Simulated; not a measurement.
Theory: DFT PBE, scalar-relativistic, plane waves, PAW. Settings: cutoff 420 eV, Γ-centred meshes spaced at most about 0.3 Å⁻¹ (2π included), Gaussian smearing. No spin polarisation.

All energies are static (0 K, no zero-point motion).

Question: Order these relaxed structures of SiO2 by energy, lowest first, with the energy over the lowest of them.
A.

```
Si O
1.0
     2.55107   -4.39526    0.00000
     2.55107    4.39526    0.00000
    -0.19589    0.00000    8.41987
Si O
4 8
Cartesian
  2.7932 -1.7601 5.9938
  2.7788 1.1912 7.0500
  2.8912 1.7601 1.7839
  2.8768 -1.1912 2.8401
  3.1489 1.5162 0.2054
  3.1676 0.3911 2.6156
  1.3632 -1.4980 2.3334
  3.0510 -1.5162 4.4153
  1.2653 1.4980 6.5433
  1.2686 -2.2864 6.2001
  3.0696 -0.3911 6.8255
  1.3666 2.2864 1.9902
```

B.

```
Si O
1.0
     8.23903    0.00000    0.00000
     0.00000    8.23903    0.00000
     0.00000    0.00000    5.55898
Si O
8 16
Cartesian
  2.5858 7.6727 2.7795
  5.6532 7.6727 0.0000
  5.6532 0.5664 2.7795
  7.6727 5.6532 0.0000
  7.6727 2.5858 2.7795
  2.5858 0.5664 0.0000
  0.5664 2.5858 0.0000
  0.5664 5.6532 2.7795
  4.1195 0.0000 2.7795
  1.9481 0.0000 1.3897
  1.9481 0.0000 4.1692
  2.1896 6.0495 2.7795
  6.2909 0.0000 4.1692
  6.2909 0.0000 1.3897
  6.0495 6.0495 0.0000
  4.1195 0.0000 0.0000
  6.0495 2.1896 2.7795
  0.0000 4.1195 0.0000
  0.0000 6.2909 4.1692
  0.0000 6.2909 1.3897
  0.0000 1.9481 1.3897
  0.0000 1.9481 4.1692
  0.0000 4.1195 2.7795
  2.1896 2.1896 0.0000
```

Answer: A (0 meV/atom), B (193 meV/atom). Forms: A Cc; B P4_2/mcm. Counting O atoms around Si (those within 1.25 times the shortest such distance or 1.15 times the sum of covalent radii): A has Si 4; B has Si 4. Origin: A, reached from a Materials Project cell; B, invented. The lowest form computed isn't among them: it has space group I-42d (No. 122), 15.5 Å³/atom, is reached from a cell as deposited in COD and lies 3 meV/atom below the best shown.

Cells relaxed within their symmetry can be saddle points. Some structure types and database cells were kept out of the candidates from the start, so a known form may be missing.
